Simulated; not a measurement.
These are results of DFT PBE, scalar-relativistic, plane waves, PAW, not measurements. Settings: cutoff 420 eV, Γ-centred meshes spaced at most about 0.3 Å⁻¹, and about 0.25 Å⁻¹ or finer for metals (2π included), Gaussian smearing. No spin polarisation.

These are static total energies at zero pressure.

Problem. Which of these relaxed structures of TiB is the lowest in energy?
1.

```xyz
8
Lattice="6.1139 0.0000 0.0000 0.0000 3.0524 0.0000 0.0000 0.0000 4.5676" Properties=species:S:1:pos:R:3 pbc="T T T"
Ti    4.1422    0.7631    1.7252
Ti    1.9718    2.2893    2.8424
Ti    5.0287    2.2893    4.0090
Ti    1.0852    0.7631    0.5586
B     3.2398    0.7631    4.1159
B     2.8742    2.2893    0.4516
B     5.9312    2.2893    1.8321
B     0.1828    0.7631    2.7354
```

2.

```xyz
2
Lattice="2.5728 0.0000 0.0000 0.0000 2.5728 0.0000 0.0000 0.0000 3.2146" Properties=species:S:1:pos:R:3 pbc="T T T"
Ti    0.0000    0.0000    0.0000
B     1.2864    1.2864    1.6073
```

Solution. 1. The other, cell 2, lies 0.70 eV/atom higher. Forms: cell 1 FeB type, Pnma; cell 2 CuAu (L1_0) type, P4/mmm. Counting B atoms around Ti (those within 1.25 times the shortest such distance or 1.15 times the sum of covalent radii): cell 1 has Ti 7; cell 2 has Ti 8. Cell 1 holds B–B chains (shortest 1.81 Å); in cell 2 the shortest B–B distance is 2.57 Å. Origin: cell 1, reached from a Materials Project cell; cell 2, invented.

Cells relaxed within their symmetry can be saddle points. Some types were kept out of the candidates beforehand, so the set may lack a known form.
